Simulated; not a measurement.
# K2S: stiffness from a series of strains

```yaml
crystal:
  lattice:
    - [0.00000, 3.69550, 3.69550]
    - [3.69550, 0.00000, 3.69550]
    - [3.69550, 3.69550, 0.00000]
  atoms:
    - { symbol: K, position: [0.25000, 0.25000, 0.25000] }
    - { symbol: K, position: [0.75000, 0.75000, 0.75000] }
    - { symbol: S, position: [0.00000, 0.00000, 0.00000] }
```

Atom numbers follow the list: K1, K2, S3.

The cell is COD entry 1011375, as deposited and not checked against the literature; nothing was relaxed.

Level of theory: DFT, PBEsol, all-electron LAPW, scalar-relativistic.

Numerical set-up: a Γ-centred 7×7×7 k mesh, Fermi–Dirac smearing of 0.01 eV, basis error target 0.5 meV/atom, no spin polarisation.

The strain is applied along the Cartesian axes of the cell as listed (the other components stay zero). Fractional coordinates are held (clamped ions).

σ is the change of stress from the unstrained cell, whose pressure is -0.42 GPa (positive in compression); in σ tension is positive, so slopes are stress–strain coefficients at that pressure.

Only quantities that a quadratic follows smoothly over the whole series are listed; rougher ones are left out.

| εzz | σzz (GPa) | σxx (GPa) |
| --- | --- | --- |
| -0.0200 | -0.70 | -0.22 |
| -0.0100 | -0.35 | -0.11 |
| 0.0000 | 0.00 | 0.00 |
| 0.0200 | 0.67 | 0.18 |

Problem. Fit the series and read off the stiffness at zero strain.

Solution. Least-squares fits y = p0 + p1 x + p2 x² to the rows give σzz (GPa): p1 = 34.3, p2 = -34; σxx (GPa): p1 = 10, p2 = -45. So C11 = 34 GPa and C12 = 10 GPa, which gives B = (C11 + 2 C12)/3 = 18 GPa.

Problem. One run, at εzz = 0.0100, is withheld. Predict its row.

Solution. The fits give 0.34, 0.09; the run gave 0.34, 0.10.

Run times: 5 timed runs behind this (inputs of 3 atoms) needed 11 to 21 s of wall time each (median 13 s), on one thread of Arm Neoverse V1 or Intel Xeon Platinum 8488C (Sapphire Rapids). Launch command: `dft run input.yaml --threads 1 --pin off --max-ram 4096MiB --backend cpu --events-out ev --progress --plain --runs-dir out`. The hosts were shared with other jobs. The program was a development build.
